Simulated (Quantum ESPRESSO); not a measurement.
Runs of Quantum ESPRESSO 7.5 on CaH2O2 (Portlandite). It takes space group P-3m1 (No. 164, trigonal). The conventional cell has a = 3.589 Å, b = 3.589 Å, c = 4.911 Å, α = 90.00°, β = 90.00°, γ = 120.00°. Around Ca (site symmetry -3m) lie 6 O at 2.37 Å. O (site symmetry 3m) is surrounded by 1 H at 0.95 Å. H (site symmetry 3m) is surrounded by 1 O at 0.95 Å. 

| task | level | potentials or basis | form of the LDA correlation | gap on the mesh (eV) | pressure (GPa) | V0 of scaled cells (Å³/atom) | B0 (GPa) | largest force (eV/Å) |
| --- | --- | --- | --- | --- | --- | --- | --- | --- |
| equation of state | PBEsol | GBRV 1.5 PBEsol | - | - | - | 11.13 | 90 | - |
| single point | PBEsol | GBRV 1.5 PBEsol | - | 4.12 | 1.4 | - | - | 1.72 |
| band structure | PBEsol | GBRV 1.5 PBEsol | - | 4.12 | 1.4 | - | - | 1.72 |
| band structure | LDA | GBRV 1.5 LDA | PZ81 | 3.98 | -1.4 | - | - | 1.98 |
| equation of state | LDA | GBRV 1.5 LDA | PZ81 | - | - | (b) | (a) | - |

Alike in all rows: no spin polarisation; cell as given; k mesh 9 × 9 × 6; cutoff (eV) 612; smearing fermi-dirac 0.05 eV.

Fill in the values left out.

(a) 97; (b) 10.81.

Caveats: forces of over 1 eV/Å show positions far from the minimum, so gaps and moduli don't describe the material at rest (some runs); the cell was scaled at fixed shape and fractional positions, which overstates the stiffness of a crystal with free parameters, most of all of layers and chains (some runs); an odd mesh through Γ misses points on the zone boundary, where band edges often lie (some runs).

Wall time of the runs with 5 atoms in the input: PBEsol single point, 26 s; PBEsol band structure, 38 s; LDA band structure, 38 s; LDA equation of state, 2.5 min; PBEsol equation of state, 2.6 min. They ran on 2 MPI ranks of Intel Xeon Platinum 8259CL (Skylake/Cascade Lake). Launch command of the longest: `OMP_NUM_THREADS=1 mpirun -n 2 pw.x -nk 2 -in pw.in > pw.out`. This isn't a like-for-like benchmark. The hosts were shared with other jobs.
